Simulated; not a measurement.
Al$_{2}$Se$_{3}$ in the program, relaxation

The input file (plane waves):

```yaml
crystal:
  lattice:
    - [5.76184834, 3.31996912, 0.0]
    - [5.76184834, -3.31996912, 0.0]
    - [3.73042188, 0.0, -6.18400239]
  atoms:
    - { symbol: Se, position: [0.75, 0.5834, 0.0] }
    - { symbol: Se, position: [0.5834, 0.75, 0.5] }
    - { symbol: Se, position: [0.0833, 0.9167, 0.0] }
    - { symbol: Se, position: [0.9167, 0.0833, 0.5] }
    - { symbol: Se, position: [0.4166, 0.25, 0.0] }
    - { symbol: Se, position: [0.25, 0.4166, 0.5] }
    - { symbol: Al, position: [0.4583, 0.6249, 0.875] }
    - { symbol: Al, position: [0.6249, 0.4583, 0.375] }
    - { symbol: Al, position: [0.125, 0.2916, 0.875] }
    - { symbol: Al, position: [0.2916, 0.125, 0.375] }
  symmetry: { tolerance: 0.0003 }
kpoints:
  mp_grid: { grid: [4, 4, 3], shift: [0, 0, 0] }
magnetization:
  spin_polarized: false
scf:
  occupations: { method: fermi_dirac, width: 0.1386 }
  lower_state_search: "off"
hamiltonian:
  pseudopotentials: { kind: paw }
  xc: r2scan
basis:
  ecutwfc: 500
  fft_grid_basis: typed
relax:
  max_steps: 40
  cell: { p_target: 0.0 }
output:
  forces: true
  stress: true
  eigenvalues: true
  bader: false
  populations: true
  elf: true
  write_potential: true
  volumetric_format: npy
  dos:
    e_range: [-12, 8]
    de: 0.05
    projected: { site_lists: { Al: [Al], Se: [Se] } }
  write_density: true
checkpoint:
  read: saved_state
```

Run with:

```bash
dft run input.yaml --threads 2 --pin off --max-ram 3584MiB --backend cpu --events-out ev --progress --plain --runs-dir out
```

Origin of the cell: a database entry, scaled a little.

The saved state is a converged single point of the same cell.

Steps («new basis» is an SCF on plane waves selected anew at the same cell):

| step | ΔF (meV/atom) | max force component (eV/Å) | P (GPa) | volume (Å³) | SCF iterations | step was |
| --- | --- | --- | --- | --- | --- | --- |
| 1 | 0.0 | 1.291 | 5.67 | 236.59 | 5 | accepted |
| 2 | -68.5 | 0.274 | 0.82 | 250.61 | 7 | accepted |
| 3 | -71.9 | 0.054 | -0.04 | 254.90 | 6 | accepted |
| 4 | -72.2 | 0.026 | 0.00 | 253.51 | 6 | accepted |
| 5 | -72.2 | 0.007 | 0.00 | 253.47 | 5 | accepted |
| 6 | -72.3 | 0.007 | 0.00 | 253.47 | 6 | new basis |

Step 1, with forces in eV/Å:

```xyz
10
Lattice="5.762 3.320 0.000 5.762 -3.320 0.000 3.730 0.000 -6.184" Properties=species:S:1:pos:R:3:forces:R:3 pbc="T T T" step=1
Se    7.683    0.553    0.000    0.630   -0.557    0.816
Se    9.548   -0.553   -3.092    0.630    0.557    0.816
Se    5.762   -2.767    0.000    0.210    0.149    0.026
Se    7.627    2.767   -3.092    0.210   -0.149    0.026
Se    3.841    0.553    0.000    0.447    0.809    0.646
Se    5.706   -0.553   -3.092    0.447   -0.809    0.646
Al    9.505   -0.553   -5.411   -0.121   -1.291   -0.638
Al    7.640    0.553   -2.319   -0.121    1.291   -0.638
Al    5.665   -0.553   -5.411   -1.166    0.879   -0.850
Al    3.799    0.553   -2.319   -1.166   -0.879   -0.850
```

Step 2, with forces in eV/Å:

```xyz
10
Lattice="5.911 3.373 -0.010 5.911 -3.373 -0.010 3.838 0.000 -6.290" Properties=species:S:1:pos:R:3:forces:R:3 pbc="T T T" step=2
Se    7.864    0.558    0.080    0.274   -0.001    0.035
Se    9.783   -0.558   -3.065    0.274    0.001    0.035
Se    5.918   -2.800   -0.076    0.169    0.058    0.111
Se    7.837    2.800   -3.221    0.169   -0.058    0.111
Se    3.998    0.564   -0.013   -0.045    0.128    0.160
Se    5.916   -0.564   -3.158   -0.045   -0.128    0.160
Al    9.760   -0.657   -5.476   -0.183   -0.255   -0.147
Al    7.841    0.657   -2.331   -0.183    0.255   -0.147
Al    5.777   -0.469   -5.567   -0.215    0.222   -0.158
Al    3.858    0.469   -2.422   -0.215   -0.222   -0.158
```

Step 3, with forces in eV/Å:

```xyz
10
Lattice="5.935 3.391 0.006 5.935 -3.391 0.006 3.836 0.000 -6.328" Properties=species:S:1:pos:R:3:forces:R:3 pbc="T T T" step=3
Se    7.916    0.584    0.089   -0.009    0.007    0.037
Se    9.834   -0.584   -3.074   -0.009   -0.007    0.037
Se    5.963   -2.783   -0.049   -0.009   -0.053   -0.054
Se    7.881    2.783   -3.212   -0.009    0.053   -0.054
Se    3.998    0.592    0.008    0.045    0.037    0.038
Se    5.916   -0.592   -3.156    0.045   -0.037    0.038
Al    9.774   -0.643   -5.507   -0.018   -0.011    0.011
Al    7.857    0.643   -2.343   -0.018    0.011    0.011
Al    5.768   -0.444   -5.587   -0.009   -0.009   -0.033
Al    3.850    0.444   -2.423   -0.009    0.009   -0.033
```

Step 4, with forces in eV/Å:

```xyz
10
Lattice="5.913 3.388 0.005 5.913 -3.388 0.005 3.823 0.000 -6.324" Properties=species:S:1:pos:R:3:forces:R:3 pbc="T T T" step=4
Se    7.889    0.580    0.094    0.009    0.019   -0.026
Se    9.801   -0.580   -3.068    0.009   -0.019   -0.026
Se    5.934   -2.792   -0.063   -0.008    0.008   -0.009
Se    7.845    2.792   -3.225   -0.008   -0.008   -0.009
Se    3.989    0.603    0.012    0.000   -0.011    0.013
Se    5.901   -0.603   -3.150    0.000    0.011    0.013
Al    9.736   -0.656   -5.503   -0.016    0.017    0.018
Al    7.825    0.656   -2.341   -0.016   -0.017    0.018
Al    5.748   -0.443   -5.585    0.016   -0.025    0.005
Al    3.837    0.443   -2.423    0.016    0.025    0.005
```

Step 6, with forces in eV/Å:

```xyz
10
Lattice="5.909 3.387 0.004 5.909 -3.387 0.004 3.822 0.000 -6.330" Properties=species:S:1:pos:R:3:forces:R:3 pbc="T T T" step=6
Se    7.886    0.580    0.090    0.006    0.005   -0.004
Se    9.797   -0.580   -3.075    0.006   -0.005   -0.004
Se    5.930   -2.790   -0.064    0.002    0.005   -0.003
Se    7.841    2.790   -3.229    0.002   -0.005   -0.003
Se    3.986    0.604    0.012    0.001    0.001    0.003
Se    5.897   -0.604   -3.153    0.001   -0.001    0.003
Al    9.731   -0.654   -5.509   -0.007   -0.002    0.004
Al    7.820    0.654   -2.344   -0.007    0.002    0.004
Al    5.746   -0.445   -5.589   -0.001   -0.007    0.000
Al    3.835    0.445   -2.424   -0.001    0.007    0.000
```

```yaml
Free_energy_lowered_by: 72.3 meV/atom
Volume_change: 7.14 %
Final_pressure: 0.00 GPa
Relaxation_steps_listed: 6
Formation_energy_elements_under_the_same_functional_gases_as_molecules_uncorrected: -1.005 eV/atom
Gap_on_the_mesh: 2.54 eV
```

Caveats: the relaxation held the start's symmetry, so the end may be a saddle point.

It ran for 2.9 min on 2 threads of Arm Neoverse V2 (shared host), peak memory 1.1 GiB, from a saved density.
